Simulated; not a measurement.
# InTe (Fm-3m): settings compared

The runs below take InTe through relaxation of cell and atoms, with BLYP+D3(BJ), BLYP+D4.

All numbers are computed with an electronic-structure code; they aren't measurements. Logs are shortened: lines on timing, memory, paths and dates and some standing lists are left out, and cuts for length are marked.

### Step 1. Starting point

It takes space group Fm-3m (No. 225, cubic). Conventional cell: a = 6.160 Å, b = 6.160 Å, c = 6.160 Å, α = 90.00°, β = 90.00°, γ = 90.00°. Te (site symmetry m-3m) has 6 In at 3.08 Å as nearest neighbours. In (site symmetry m-3m) has 6 Te at 3.08 Å as nearest neighbours.

### Step 2. Relaxation of cell and atoms, BLYP+D3(BJ)

Contents of input.yaml:

```yaml
crystal:
  lattice:
    - [0.0, 3.08, 3.08]
    - [3.08, 0.0, 3.08]
    - [3.08, 3.08, 0.0]
  atoms:
    - { symbol: Te, position: [0.5, 0.5, 0.5] }
    - { symbol: In, position: [0.0, 0.0, 0.0] }
hamiltonian:
  xc: blyp
  pseudopotentials: { kind: paw }
  dispersion: d3bj
kpoints:
  mp_grid: { grid: [8, 8, 8] }
scf:
  occupations: { method: fermi_dirac, width: 0.05 }
output:
  forces: true
  stress: true
relax:
  f_tol: 0.01
  max_steps: 40
  cell: { stress_tol: 0.05 }
```

Potentials or basis: built-in PAW.

The run is started by

```sh
dft run input.yaml --threads 2 --pin off --max-ram 5632MiB --backend cpu --events-out ev --progress --plain --runs-dir out
```

Standard output:

```text
Warning: RAYON_NUM_THREADS=2 ignored (pool sized by the plan → 2); use --threads N
Engine: dft, aarch64-unknown-linux-gnu
Pseudopotentials: kind: paw
Pseudopotential: Te, paw, valence charge 16, recommended cutoff 420 eV (normal), Te.paw
Pseudopotential: In, paw, valence charge 13, recommended cutoff 420 eV (normal), In.paw
Functional definition: BLYP
  parameter beta = 0.0042
  parameter a = 0.04918
  parameter b = 0.132
  parameter c = 0.2533
  parameter d = 0.349
  exchange = b88_x(beta = beta)
  correlation = lyp_c(a = a, b = b, c = c, d = d)
Crystal: 2 atoms, lattice volume = 58.436 Å³
Basis set: ecut = 420 eV, 1139 PW (Γ), exchange–correlation on 60×60×60 points (8 copies of the dense FFT grid, shifted against one another)
Bands: 19, of which v1, the nominal top of the filled ones, is band 15 counted from 1 (14 counted from 0)
Symmetry: 48 space group operations
Space group: Fm-3m (ITA 225), of the structure as read, at distance tolerance 3.9e-5 Å
k-points: 29 of 512
Non-local potential: Te, projectors of the file, l = 0: 2, l = 1: 2, l = 2: 2, l = 3: 2
Non-local potential: In, projectors of the file, l = 0: 2, l = 1: 2, l = 2: 2, l = 3: 2
PAW form: soft (Blöchl's): semilocal exchange-correlation on the pseudo side does not see the compensation charge
PAW frozen core: Te, regenerated for the run's functional, and the local potential with it (the file was generated under x = pbe(κ = 0.804, μ = 0.2195149727645171), c = pbe(β = 0.06672455060314922))
PAW frozen core: In, regenerated for the run's functional, and the local potential with it (the file was generated under x = pbe(κ = 0.804, μ = 0.2195149727645171), c = pbe(β = 0.06672455060314922))
PAW one-centre angular grid: Te, 590 points (default); XC on 64 Gauss nodes
PAW one-centre angular grid: In, 590 points (default); XC on 64 Gauss nodes
Initial density: superposition of atomic densities (neutral atoms: chi_scale 0, normalization atom), corrected by the library's trained network
Initial wavefunctions: pseudopotential atomic-orbital guess
Functional: x = b88, c = lyp
SCF iter   1: F=—  HF=-12613.362851 eV  |F-HF|=—  |Δ(HF+E_count)|=         —  Δρ=5.32e-3  dr2=1.81e-2  ethr=1.77e-3  ⟨swp⟩=6.2  Hψ=2887  notcnv=0
preconditioner: auto → Kerker (q_TF=auto, 2.428 Å⁻¹)  [metal: Δε(μ)=0.071 eV  Ē_g=14.482 eV  σ=0.050 eV  W_gap=0.34  n_scr=14 (ndim 8)  ℏωp=21.2 eV  f_vac=0.009  D(μ)=1.38/eV (n_scr^D=14)]
SCF iter   2: F=—  HF=-12613.358064 eV  |F-HF|=—  |Δ(HF+E_count)|=   4.79e-3  Δρ=3.27e-3  dr2=6.95e-3  ethr=6.24e-5  ⟨swp⟩=1.2  Hψ=794  notcnv=0
SCF iter   3: F=—  HF=-12613.356146 eV  |F-HF|=—  |Δ(HF+E_count)|=   1.92e-3  Δρ=9.16e-4  dr2=6.62e-4  ethr=2.40e-5  ⟨swp⟩=2.7  Hψ=826  notcnv=0
SCF iter   4: F=—  HF=-12613.355984 eV  |F-HF|=—  |Δ(HF+E_count)|=   1.61e-4  Δρ=3.97e-4  dr2=1.68e-4  ethr=2.28e-6  ⟨swp⟩=2.9  Hψ=1063  notcnv=0
SCF iter   5: F=—  HF=-12613.355996 eV  |F-HF|=—  |Δ(HF+E_count)|=   1.15e-5  Δρ=1.24e-4  dr2=1.00e-5  ethr=5.78e-7  ⟨swp⟩=2.1  Hψ=838  notcnv=0
SCF iter   6: F=—  HF=-12613.356003 eV  |F-HF|=—  |Δ(HF+E_count)|=   7.54e-6  Δρ=4.81e-5  dr2=1.14e-6  ethr=3.46e-8  ⟨swp⟩=2.5  Hψ=842  notcnv=0
SCF iter   7: F=-12613.356003 eV  HF=-12613.356003 eV  |F-HF|=1.26e-8  |Δ(HF+E_count)|=   1.18e-7  Δρ=1.01e-5  dr2=3.47e-8  ethr=3.45e-10  ⟨swp⟩=3.4  Hψ=2357  notcnv=0
SCF 1 converged in 7 iterations: F = -12613.356003 eV  dr2 = 3.47e-8
[... 25 lines left out ...]
SCF iter   1: F=—  HF=-12613.364980 eV  |F-HF|=—  |Δ(HF+E_count)|=         —  Δρ=1.70e-4  dr2=5.82e-7  ethr=3.59e-7  ⟨swp⟩=3.0  Hψ=4395  notcnv=0
preconditioner: auto → LDOS  [metal: Δε(μ)=0.105 eV  Ē_g=14.348 eV  σ=0.050 eV  W_gap=0.48  n_scr=14 (ndim 8)  ℏωp=20.8 eV  f_vac=0.018  D(μ)=1.36/eV (n_scr^D=14)  β→1.0]
SCF iter   2: F=—  HF=-12613.365460 eV  |F-HF|=—  |Δ(HF+E_count)|=   4.80e-4  Δρ=1.79e-5  dr2=1.40e-7  ethr=2.01e-9  ⟨swp⟩=2.0  Hψ=978  notcnv=0
SCF iter   3: F=—  HF=-12613.365459 eV  |F-HF|=—  |Δ(HF+E_count)|=   3.28e-7  Δρ=7.74e-6  dr2=1.67e-8  ethr=4.81e-10  ⟨swp⟩=2.0  Hψ=973  notcnv=0
SCF iter   4: F=—  HF=-12613.365460 eV  |F-HF|=—  |Δ(HF+E_count)|=   2.41e-7  Δρ=1.51e-6  dr2=8.76e-10  ethr=5.77e-11  ⟨swp⟩=2.0  Hψ=772  notcnv=0
SCF iter   5: F=—  HF=-12613.365460 eV  |F-HF|=—  |Δ(HF+E_count)|=   9.76e-9  Δρ=4.49e-7  dr2=6.74e-11  ethr=3.02e-12  ⟨swp⟩=2.0  Hψ=976  notcnv=0
SCF iter   6: F=-12613.365460 eV  HF=-12613.365460 eV  |F-HF|=2.55e-11  |Δ(HF+E_count)|=  9.64e-11  Δρ=6.00e-8  dr2=1.13e-12  ethr=1.00e-12  ⟨swp⟩=6.0  Hψ=2361  notcnv=0
SCF 4 converged in 6 iterations: F = -12613.365460 eV  dr2 = 1.13e-12
relax step   4: F+E_penalty+E_count = -12613.36545960 eV  Δ(F+E_penalty+E_count) = -3.631e-4 eV  max|allowed force component| = 7.921e-30 eV/Å  Δτ_max = 0.0000 Å  P = -0.032 GPa  Ω = 60.467 Å³  stress off target by 3.23e-2 GPa  SCF on the basis re-selected at this cell (its energy is not comparable with the rows above)  (6 SCF iters)
basis re-selected at this cell: Δ(F+E_penalty+E_count) = -3.631e-4 eV, ΔP = -0.002 GPa vs the last step (what re-selecting the basis moved, of the pressure what is left beyond the Pulay correction that the steps carried, after the strain that the cell walked since its last selection, with what the two solves' SCF thresholds leave and, on support functions, any second-order correction that the steps lacked; it is no measure of the basis error at this ecutwfc). This SCF's stress stands 3.23e-2 GPa from its target on what of the cell is left free (relax.cell.stress_tol is 5.00e-2 GPa) and its largest allowed force component is 7.92e-30 eV/Å (relax.f_tol is 1.00e-2 eV/Å): within both
SCF converged after 6 iterations
Free energy (F): -12613.365460 eV
Harris-Foulkes:  -12613.365460 eV  (|F-HF|=2.55e-11)
Internal energy: -12613.354627 eV  (E = F + TS)
E sigma→0 (E₀):  -12613.360043 eV
Entropy (-TS):   -0.010833 eV (-5.416 meV/atom)
Fermi energy:    9.822620 eV
--- Per-component energies (eV) ---
  E_band       = -276.749148
  E_kinetic    = 424.239095
  E_local      = -2369.438954  (includes V_loc(G=0)·N_el)
  E_nonlocal   = 52.903186
  E_hartree    = 1245.092253
  E_xc         = -336.553920
  E_vxc        = -199.933638  (∫ρ·V_xc dr)
  E_paw        = -8851.990667  (= ΣΔE_a)
  E_vpaw       = -674.703146  (= ΣTr[D̂ρ^β])
  E_aug_tail   = -0.000181  (compensation charges beyond the density's cutoff)
  E_ewald      = -2775.560260
  E_disp       = -1.828451  (pairwise vdW)
  E_core_change = -0.216728  (= ΣΔE_core)
  E_smearing   = -0.010833  (= −TS)
  E_closure    = -0.000000  (closes the sum)
  Σ components = -12613.365460   (vs F -12613.365460, Δ=0.00e0)
--- Forces (eV/Å), atoms counted from 1 ---
  atom   1  Te     0.00000000    -0.00000000     0.00000000
  atom   2  In    -0.00000000     0.00000000     0.00000000
  max |Σ_I F_I| component: 1.36e-29 eV/Å
--- Stress (GPa, compression-positive) ---
       -0.032274      -0.000000      -0.000000
       -0.000000      -0.032274      -0.000000
       -0.000000      -0.000000      -0.032274
  P = ⅓ Tr σ = -0.0323 GPa (-0.323 kbar)
--- Relaxed structure (3 steps of the walk, 3 accepted, 1 SCFs on fresh bases) ---
  F+E_penalty+E_count = -12613.36545960 eV   max|allowed force component| = 7.921e-30 eV/Å   (the final SCF, on the basis selected at the relaxed cell)
  cell:  # Å, volume = 60.4666 Å³
    - [-2.8024546180925743e-34, 3.115266559634565, 3.115266559634565]
    - [3.115266559634565, -1.2738430082238969e-34, 3.115266559634565]
    - [3.115266559634565, 3.115266559634565, 2.8024546180925743e-34]
  atoms:
    - { symbol: Te, position: [0.5, 0.5, 0.5] }
    - { symbol: In, position: [4.559493239577403e-36, -4.233815151040265e-36, -4.233815151041449e-36] }
```

Wall time 3.9 s (2 threads of Arm Neoverse V1, shared host); peak memory 0.36 GiB.

What came out:

| Property | Result |
| --- | --- |
| Free energy | -12613.3655 eV |
| Relaxed volume | 30.23 Å³/atom |
| Relaxed cell | a = 4.406 Å, b = 4.406 Å, c = 4.406 Å, α = 60.00°, β = 60.00°, γ = 60.00° |
| Space group after relaxing (to 0.05 Å) | Fm-3m (No. 225) |
| Energy gained by relaxing | 4.7 meV/atom |
| Ionic steps | 4 |
| Pressure after relaxing | 0.0 GPa |

The path:
| step | energy change (eV) | largest force (eV/Å) | volume (Å³) |
| --- | --- | --- | --- |
| 1 | 0.0000 | 0.0000 | 58.44 |
| 2 | -0.0080 | 0.0000 | 61.10 |
| 3 | -0.0091 | 0.0000 | 60.47 |
| 4 | -0.0095 | 0.0000 | 60.47 |

Final structure:
```
Te In
1.0
     0.00000    3.11527    3.11527
     3.11527    0.00000    3.11527
     3.11527    3.11527    0.00000
Te In
1 1
Direct
  0.50000 0.50000 0.50000
  0.00000 0.00000 0.00000
```

Caveat: the plane-wave basis is chosen anew once the cell has moved, so the energies of steps on either side of that aren't comparable; the PAW data sets come from PBE, with cores solved anew for the run's functional, which leaves a small shift of forces and pressure. Spin-orbit coupling is left out, which matters for the levels of Te.

### Step 3. Relaxation of cell and atoms, BLYP+D4

input.yaml, as its differences from that of step 2:

```diff
@@ -11,3 +11,3 @@
   pseudopotentials: { kind: paw }
-  dispersion: d3bj
+  dispersion: d4
 kpoints:
```

Potentials or basis: built-in PAW.

The run is started by

```sh
dft run input.yaml --threads 2 --pin off --max-ram 5632MiB --backend cpu --events-out ev --progress --plain --runs-dir out
```

Run time: 4.7 s. Hardware: 2 threads of Arm Neoverse V1, shared host; peak memory 0.36 GiB.

It converged, with:

| Quantity | Value |
| --- | --- |
| Free energy | -12613.1019 eV |
| Relaxed volume | 30.85 Å³/atom |
| Relaxed cell | a = 4.435 Å, b = 4.435 Å, c = 4.435 Å, α = 60.00°, β = 60.00°, γ = 60.00° |
| Space group after relaxing (to 0.05 Å) | Fm-3m (No. 225) |
| Energy gained by relaxing | 12.2 meV/atom |
| Ionic steps | 5 |
| Pressure after relaxing | 0.0 GPa |

The path:
```tsv
step	energy change (eV)	largest force (eV/Å)	volume (Å³)
1	0.0000	0.0000	58.44
2	-0.0214	0.0000	62.76
3	-0.0238	0.0000	61.81
4	-0.0239	0.0000	61.69
5	-0.0245	0.0000	61.69
```

Final structure:
```
CELL_PARAMETERS angstrom
0.00000 3.13619 3.13619
3.13619 0.00000 3.13619
3.13619 3.13619 0.00000
ATOMIC_POSITIONS crystal
Te 0.50000 0.50000 0.50000
In 0.00000 0.00000 0.00000
```

Caveat: the plane-wave basis is chosen anew once the cell has moved, so the energies of steps on either side of that aren't comparable; the PAW data sets come from PBE, with cores solved anew for the run's functional, which leaves a small shift of forces and pressure.
